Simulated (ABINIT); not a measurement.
Runs of ABINIT 10.8.3 (patched build) on ZrS. The structure is cubic, space group Fm-3m (No. 225). Conventional cell: a = 5.250 Å, b = 5.250 Å, c = 5.250 Å, α = 90.00°, β = 90.00°, γ = 90.00°. Around Zr (site symmetry m-3m) lie 6 S at 2.62 Å. S (site symmetry m-3m) has 6 Zr at 2.62 Å as nearest neighbours. 

| task | level | potentials or basis | spin | cutoff (eV) | fine-grid cutoff | dispersion computed by | gap on the mesh (eV) | pressure (GPa) | V0 of scaled cells (Å³/atom) | B0 (GPa) |
| --- | --- | --- | --- | --- | --- | --- | --- | --- | --- | --- |
| band structure | HCTH407 | JTH PAW PBE v2.0 | off | 544 | 1088.46 eV | - | none | -2.5 | - | - |
| equation of state | RPBE+D3 | JTH PAW PBE v2.0 | off | 544 | 1088.46 eV | simple-dftd3 1.7.0 | - | - | (a) | 134 |
| band structure | BP86 | JTH PAW PBE v2.0 | off | 544 | 1088.46 eV | - | none | -0.8 | - | - |
| band structure | PW91 | JTH PAW PBE v2.0 | SOC, no magnetisation | 544 | 1088.46 eV | - | none | (b) | - | - |
| band structure | r2SCAN | JTH PAW PBE v2.0 | off | 653 | 1251.72 eV | - | none | -2.1 | - | - |
| equation of state | BLYP | JTH PAW PBE v2.0 | off | 544 | 1088.46 eV | - | - | - | 18.89 | 115 |

Alike in all rows: cell as given; k mesh 9 × 9 × 9; smearing fermi-dirac 0.05 eV.

Question: Estimate the missing entries.

Answer: (a) 17.60; (b) -1.7.

Caveats: the PAW data sets were made with another functional, which shifts forces and pressure a little; pressures at fixed basis lie under the slope of the energies (some runs).

A k mesh can miss the band edges, and rows without SOC leave out spin-orbit coupling on Zr.

A gap of «none» marks a metal or a gap under the smearing width.

Runs at the PBE level aren't shown here.

Wall times with 2 atoms in the input: BP86 band structure, 34 s; HCTH407 band structure, 37 s; BLYP equation of state, 80 s; RPBE+D3 equation of state, 85 s; r2SCAN band structure, 2.2 min; PW91 band structure with spin-orbit coupling, 2.9 min. They ran on one thread of AMD EPYC 9R14 (Zen 4). Launch command of the longest: `abinit run.abi > log 2>&1`. The times give a sense of scale, and aren't a controlled comparison. The hosts were shared, so the times are rough.
